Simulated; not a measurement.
**MgSe: where the heat goes in a short trajectory**

Method: DFT PBE, scalar-relativistic, plane waves, PAW. Cutoff 420 eV, shifted (0.5, 0.5, 0.5 steps) 2×2×2 k-points, Fermi–Dirac smearing of 0.039 eV. The mesh is coarse. No spin polarisation.

16 atoms start on the lattice sites below (V = 327.2 Å³, 1.01 times the source cell's; static pressure 1.36 GPa, largest force component 0.00 eV/Å) with velocities drawn for 450 K; Nosé–Hoover thermostat aiming at the same temperature, fixed cell, 50 steps of 1.5 fs.

```
CELL_PARAMETERS angstrom
-5.46911 5.46911 0.00000
-5.46911 0.00000 5.46911
0.00000 5.46911 5.46911
ATOMIC_POSITIONS crystal
Mg 0.00000 0.00000 0.00000
Mg 0.50000 0.00000 0.00000
Mg 0.00000 0.50000 0.00000
Mg 0.00000 0.00000 0.50000
Mg 0.50000 0.50000 0.00000
Mg 0.50000 0.00000 0.50000
Mg 0.00000 0.50000 0.50000
Mg 0.50000 0.50000 0.50000
Se 0.75000 0.75000 0.75000
Se 0.25000 0.75000 0.75000
Se 0.75000 0.25000 0.75000
Se 0.75000 0.75000 0.25000
Se 0.25000 0.25000 0.75000
Se 0.25000 0.75000 0.25000
Se 0.75000 0.25000 0.25000
Se 0.25000 0.25000 0.25000
```

| t (fs) | T (K) | kinetic energy (meV/atom) | potential energy over the first frame (meV/atom) | P with the kinetic part (GPa) |
| --- | --- | --- | --- | --- |
| 0.0 | 450 | 54.5 | 0.0 | 1.67 |
| 4.5 | 441 | 53.4 | 1.1 | 1.69 |
| 9.0 | 414 | 50.1 | 4.4 | 1.78 |
| 13.5 | 372 | 45.1 | 9.5 | 1.90 |
| 18.0 | 320 | 38.8 | 15.8 | 2.06 |
| 22.5 | 264 | 32.0 | 22.7 | 2.24 |
| 27.0 | 210 | 25.4 | 29.4 | 2.40 |
| 31.5 | 163 | 19.8 | 35.2 | 2.55 |
| 36.0 | 129 | 15.6 | 39.5 | 2.66 |
| 40.5 | 109 | 13.2 | 42.1 | 2.72 |
| 45.0 | 105 | 12.7 | 42.8 | 2.73 |
| 49.5 | 114 | 13.8 | 41.9 | 2.69 |
| 54.0 | 133 | 16.1 | 40.0 | 2.62 |
| 58.5 | 157 | 19.0 | 37.5 | 2.53 |
| 63.0 | 182 | 22.1 | 35.0 | 2.43 |
| 67.5 | 205 | 24.9 | 32.9 | 2.34 |
| 72.0 | 224 | 27.2 | 31.4 | 2.28 |

T counts 3N − 3 degrees of freedom. Means over every step of the second half, not only the rows shown: T = 156 K, kinetic energy 18.9 meV/atom, potential energy 37.8 meV/atom, P = 2.53 GPa.

Task: Does the potential energy follow equipartition for harmonic vibrations?

Result: In a harmonic crystal each vibration holds as much potential as kinetic energy on average, here 18.9 meV/atom. The run has 37.8, a ratio of 2.00. All modes start in phase at zero potential energy, and slow ones that pass their first turning point in this window can alone give an excess; anharmonic motion or disorder setting in would add to it. So short a run gives a rough mean. T is still well under the temperature that the thermostat aims for.

Task: Split the rise of pressure into the kinetic part and the rest. Can a thermal Grüneisen parameter be estimated?

Result: The program counts the kinetic part as N k_B T/V = 0.11 GPa. The pressure lies 1.17 GPa over the static one in all, so the forces add 1.07 GPa. The potential energy lies far over its harmonic share. So short a run, begun with all modes in phase, can do that alone, and strong anharmonicity or disorder would add to it; no γ is drawn.

Wall times with 16 atoms in the input: PBE single point, 2.2 s; PBE dynamics run, 70 s. They ran on 4 threads (processor not recorded). Launch command: `dft run input.yaml --threads 4 --pin off --max-ram 5120MiB --backend cpu --events-out ev --progress --plain --runs-dir out`. This isn't a like-for-like benchmark. The program was a development build.
